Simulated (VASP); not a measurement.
# Cu2O (Cuprite) (Pn-3m) in VASP: further runs

The runs below take Cu2O (Cuprite) through single point, with LDA.

Everything below comes from runs of VASP 6.6.1. Logs are shortened: lines on timing, memory, paths and dates and some standing lists are left out, and cuts for length are marked.

## 1. The crystal as given

It takes space group Pn-3m (No. 224, cubic). The conventional cell has a = 4.260 Å, b = 4.260 Å, c = 4.260 Å, α = 90.00°, β = 90.00°, γ = 90.00°. Cu (site symmetry -3m) has 2 O at 1.84 Å as nearest neighbours. O (site symmetry -43m) is surrounded by 4 Cu at 1.84 Å.

## 2. Single point, LDA

INCAR reads:

```
SYSTEM = Cu2O
ADDGRID = .False. ; ALGO = Normal
EDIFF = 1E-7 ; ENCUT = 500
GGA = CA ; ISIF = 2
ISMEAR = 0 ; LASPH = .True.
LCHARG = .False. ; LREAL = .False.
LWAVE = .False. ; NELM = 100
PREC = Accurate ; SIGMA = 0.05
```

KPOINTS reads:

```
k-points
0
Gamma
  9 9 9
  0 0 0
```

POSCAR reads:

```
Cu2O
1.0
    4.2600000000      0.0000000000      0.0000000000
    0.0000000000      4.2600000000      0.0000000000
    0.0000000000      0.0000000000      4.2600000000
Cu O
4 2
Direct
    0.7406440000      0.2623680000      0.7551740000
    0.7524060000      0.7549870000      0.2489440000
    0.2557810000      0.7424310000      0.7464900000
    0.2482210000      0.2537980000      0.2447950000
    0.5130400000      0.5271840000      0.4871870000
   -0.0062810000      0.0231120000      0.0255030000
```

Potentials or basis: VASP PAW LDA potentials, release 64 (Cu, O).

Started as:

```
$ cat potpaw_LDA.64/Cu/POTCAR potpaw_LDA.64/O/POTCAR > POTCAR
$ mpirun -np 1 vasp_std > vasp.out
```

OUTCAR:

```text
SYSTEM = Cu2O
   EDIFF = 1E-7
   ENCUT = 500
   GGA = CA
   ISIF = 2
   ISMEAR = 0
   LASPH = .True.
   LREAL = .False.
   NELM = 100
   PREC = Accurate

 Found    365 irreducible k-points:

 Following reciprocal coordinates:
            Coordinates               Weight
  0.000000  0.000000  0.000000      1.000000
  0.111111  0.000000  0.000000      2.000000
  0.000000  0.111111  0.000000      2.000000
  0.000000  0.000000  0.111111      2.000000
  0.222222  0.000000  0.000000      2.000000
  0.000000  0.222222  0.000000      2.000000
   k-points           NKPTS =    365   k-points in BZ     NKDIM =    365   number of bands    NBANDS=     33
   number of dos      NEDOS =    301   number of ions     NIONS =      6
   total plane-waves  NPLWV =  32768
   dimension x,y,z NGX =    32 NGY =   32 NGZ =   32
   dimension x,y,z NGXF=    64 NGYF=   64 NGZF=   64
   ions per type =               4   2
   NGX,Y,Z   is equivalent  to a cutoff of  12.49, 12.49, 12.49 a.u.
   NGXF,Y,Z  is equivalent  to a cutoff of  24.98, 24.98, 24.98 a.u.
 SYSTEM =  Cu2O
   PREC   = accura    normal or accurate (medium, high low for compatibility)
   ISTART =      0    job   : 0-new  1-cont  2-samecut
   ICHARG =      2    charge: 1-file 2-atom 10-const
   ISPIN  =      1    spin polarized calculation?
   LNONCOLLINEAR =      F non collinear calculations
   LSORBIT =      F    spin-orbit coupling
   LASPH  =      T    aspherical Exc in radial PAW
   ENCUT  =  500.0 eV  36.75 Ry    6.06 a.u.   7.77  7.77  7.77*2*pi/ulx,y,z
   NELM   =    100;   NELMIN=  2; NELMDL= -5     # of ELM steps
   EDIFF  = 0.1E-06   stopping-criterion for ELM
   LREAL  =      F    real-space projection
   EDIFFG = 0.1E-05   stopping-criterion for IOM
   NSW    =      0    number of steps for IOM
   IBRION =     -1    ionic relax: 0-MD 1-quasi-New 2-CG
   NFREE  =      0    steps in history (QN), initial steepest desc. (CG)
   ISIF   =      2    stress and relaxation
   ISYM   =      2    0-nonsym 1-usesym 2-fastsym
   POTIM  = 0.5000    time-step for ionic-motion
   TEBEG  =    0.0;   TEEND  =   0.0 temperature during run
   PSTRESS=    0.0 pullay stress
   NELECT =      56.0000    total number of electrons
   NUPDOWN=      -1.0000    fix difference up-down
   EMIN   =  10.00;   EMAX   =-10.00  energy-range for DOS
   EFERMI =   0.00;   METHOD = LEGACY
   ISMEAR =     0;   SIGMA  =   0.05  broadening in eV -4-tet -1-fermi 0-gaus
   EFERMI_NEDOS =   21; number of points for ismear=-14 and -15
   IALGO  =     38    algorithm
   IMIX   =      4    mixing-type and parameters
     AMIX     =   0.40;   BMIX     =  1.00
     AMIX_MAG =   1.60;   BMIX_MAG =  1.00
  volume/ion in A,a.u.               =      12.88        86.95
  Fermi-wavevector in a.u.,A,eV,Ry     =   1.470261  2.778391 29.411289  2.161669
  Thomas-Fermi vector in A             =   2.585540
   LORBIT       =      0    0 simple, 1 ext, 2 COOP (PROOUT), +10 PAW based schemes
   GGA     = CA    functional components
   LHFCALC =     F    Hartree Fock is set to
   AEXX    =    0.0000 exact exchange contribution
   IVDW    =     0    specifies the selected vdW correction
   LEPSILON=     F    determine dielectric tensor
   LRPA    =     F    only Hartree local field effects (RPA)
 non-spin polarized calculation
 Gauss-broadening in eV      SIGMA  =   0.05
  energy-cutoff  :      500.00
  volume of cell :       77.31
 maximum number of plane-waves:      1979
   NGX = 15   NGY = 15   NGZ = 15

 number of electron      55.9999997 magnetization

 Free energy of the ion-electron system (eV)
  ---------------------------------------------------
  ext. energy  EPLUGINS =         0.00000000
  ---------------------------------------------------
  free energy    TOTEN  =       -32.11369568 eV

  energy without entropy =      -32.11369568  energy(sigma->0) =      -32.11369568

 E-fermi :   4.6856     XC(G=0): -11.4967

 val. band max:        4.4443369692   @ k =   0.0000   0.0000   0.0000
 cond. band min:       4.9457861599   @ k =   0.0000   0.0000   0.0000
 fundamental gap:      0.5014491907
 Fermi energy:         4.6856046626

 k-point     1 :       0.0000    0.0000    0.0000
  band No.  band energies     occupation
      1     -15.4508      2.00000
      2     -14.6336      2.00000
      3      -3.1072      2.00000
      4      -2.8645      2.00000
      5      -2.7182      2.00000
      6      -0.6105      2.00000
[... 25 lines left out ...]
     32      11.9488      0.00000
     33      12.2257      0.00000

 k-point     2 :       0.1111    0.0000    0.0000
  band No.  band energies     occupation
      1     -15.4281      2.00000
      2     -14.6560      2.00000
      3      -3.0748      2.00000
      4      -2.8252      2.00000
      5      -2.6688      2.00000
      6      -0.8870      2.00000
[... 25 lines left out ...]
     32      11.8136      0.00000
     33      12.1140      0.00000

 k-point     3 :       0.0000    0.1111    0.0000
  band No.  band energies     occupation
      1     -15.4278      2.00000
      2     -14.6563      2.00000
      3      -3.0688      2.00000
      4      -2.8166      2.00000
      5      -2.6838      2.00000
      6      -0.8708      2.00000
[... 25 lines left out ...]
     32      11.7964      0.00000
     33      12.1485      0.00000

 k-point     4 :       0.0000    0.0000    0.1111
  band No.  band energies     occupation
      1     -15.4289      2.00000
      2     -14.6550      2.00000
      3      -3.0791      2.00000
      4      -2.8272      2.00000
      5      -2.6660      2.00000
      6      -0.8709      2.00000
[... 25 lines left out ...]
     32      11.8422      0.00000
     33      12.0385      0.00000

 k-point     5 :       0.2222    0.0000    0.0000
  band No.  band energies     occupation
      1     -15.3633      2.00000
      2     -14.7195      2.00000
      3      -2.9797      2.00000
      4      -2.7119      2.00000
      5      -2.5258      2.00000
      6      -1.2901      2.00000
[... 25 lines left out ...]
     32      11.6134      0.00000
     33      11.6798      0.00000

 k-point     6 :       0.0000    0.2222    0.0000
  band No.  band energies     occupation
      1     -15.3622      2.00000
      2     -14.7209      2.00000
      3      -2.9571      2.00000
      4      -2.6789      2.00000
      5      -2.5821      2.00000
      6      -1.2644      2.00000
[... 25 lines left out ...]
     32      11.6224      0.00000
     33      11.6573      0.00000

 [... further k-points ...]

------------------------ aborting loop because EDIFF is reached ----------------------------------------

  FORCE on cell =-STRESS in cart. coord.  units (eV):
  Direction    XX          YY          ZZ          XY          YZ          ZX
  --------------------------------------------------------------------------------------
  -------------------------------------------------------------------------------------
  Total       -2.2238228     -2.7342652     -2.6822946      2.4999869     -0.8006578     -0.7499776
  in kB      -46.0873739    -56.6659827    -55.5889222     51.8107068    -16.5931454    -15.5428302
  external PRESSURE =     -52.7807596 kB  Pullay stress =       0.0000000 kB

 VOLUME and BASIS-vectors are now :
 -----------------------------------------------------------------------------
  energy-cutoff  :      500.00
  volume of cell :       77.31
      direct lattice vectors                 reciprocal lattice vectors
     4.260000000  0.000000000  0.000000000     0.234741784  0.000000000  0.000000000
     0.000000000  4.260000000  0.000000000     0.000000000  0.234741784  0.000000000
     0.000000000  0.000000000  4.260000000     0.000000000  0.000000000  0.234741784

 POSITION                                       TOTAL-FORCE (eV/Angst)
 -----------------------------------------------------------------------------------
      3.15514      1.11769      3.21704         0.175894      0.093244      0.084736
      3.20525      3.21624      1.06050         0.748937      0.884807     -0.652339
      1.08963      3.16276      3.18005        -0.872215      1.080335      0.968264
      1.05742      1.08118      1.04283         1.380121      1.450805      1.211039
      2.18555      2.24580      2.07542        -1.038213     -2.110161      0.526759
      4.23324      0.09846      0.10864        -0.394524     -1.399030     -2.138459
 -----------------------------------------------------------------------------------
    total drift:                               -0.001995     -0.001506      0.001554

  FREE ENERGIE OF THE ION-ELECTRON SYSTEM (eV)
  ---------------------------------------------------
  free  energy   TOTEN  =       -32.1136956838 eV

  energy  without entropy=      -32.1136956838  energy(sigma->0) =      -32.11369568
```

Wall time 13 min (1 thread of Intel Xeon Platinum 8488C (Sapphire Rapids), shared host); peak memory 0.67 GiB.

The run converged, but some of its settings lie outside the range that counts as converged, so its numbers aren't taken as properties of the crystal.

What came out:

| Property | Result |
| --- | --- |
| Free energy | -32.1137 eV |
| Pressure | -5.3 GPa |
| Largest force | 2.586 eV/Å |
| Band gap on the k mesh | 0.50 eV, direct |

Caveat: an odd mesh through Γ misses points on the zone boundary, where band edges often lie.

## 3. Single point, LDA

INCAR: that of step 2 with these lines changed.

```diff
@@ -2,3 +2,3 @@
 ADDGRID = .False. ; ALGO = Normal
-EDIFF = 1E-7 ; ENCUT = 500
+EDIFF = 1E-7 ; ENCUT = 600
 GGA = CA ; ISIF = 2
```

KPOINTS is that of step 2.

POSCAR reads:

```
Cu2O
1.0
    4.2600000000      0.0000000000      0.0000000000
    0.0000000000      4.2600000000      0.0000000000
    0.0000000000      0.0000000000      4.2600000000
Cu O
4 2
Direct
    0.7500000000      0.2500000000      0.7500000000
    0.7500000000      0.7500000000      0.2500000000
    0.2500000000      0.7500000000      0.7500000000
    0.2500000000      0.2500000000      0.2500000000
    0.5000000000      0.5000000000      0.5000000000
    0.0000000000      0.0000000000      0.0000000000
```

Potentials or basis: VASP PAW LDA potentials, release 64 (Cu, O).

Started as:

```
$ cat potpaw_LDA.64/Cu/POTCAR potpaw_LDA.64/O/POTCAR > POTCAR
$ mpirun -np 1 vasp_std > vasp.out
```

Wall time 86 s (1 thread of Intel Xeon Platinum 8488C (Sapphire Rapids), shared host); peak memory 0.22 GiB.

The run converged, but some of its settings lie outside the range that counts as converged, so its numbers aren't taken as properties of the crystal.

Results:

```
Free energy            : -32.5001 eV
Pressure               : -7.5 GPa
Band gap on the k mesh : 0.55 eV, direct
```

Caveat: an odd mesh through Γ misses points on the zone boundary, where band edges often lie.

## 4. Single point, LDA

INCAR: that of step 3 with these lines changed.

```diff
@@ -2,3 +2,3 @@
 ADDGRID = .False. ; ALGO = Normal
-EDIFF = 1E-7 ; ENCUT = 600
+EDIFF = 1E-7 ; ENCUT = 900
 GGA = CA ; ISIF = 2
```

KPOINTS reads:

```
k-points
0
Gamma
  8 8 8
  0 0 0
```

POSCAR is that of step 3.

Started as:

```
$ cat potpaw_LDA.64/Cu/POTCAR potpaw_LDA.64/O/POTCAR > POTCAR
$ mpirun -np 1 vasp_std > vasp.out
```

Wall time 2.6 min (1 thread of Intel Xeon Platinum 8488C (Sapphire Rapids), shared host); peak memory 0.31 GiB.

These settings aren't checked as converged: the numbers below hold their error.

Results:

| Property | Result |
| --- | --- |
| Free energy | -32.5089 eV |
| Pressure | -7.3 GPa |
| Band gap on the k mesh | 0.55 eV, direct |

## 5. For comparison

An earlier run on the cell as given: functional PBE; potentials or basis VASP PAW PBE potentials, release 64 (Cu, O); cutoff 520 eV; k mesh 6 × 6 × 6; occupations fermi-dirac, width 0.05 eV; no spin polarisation.

* Pressure: 4.0 GPa
* Band gap on the k mesh: 0.54 eV, direct
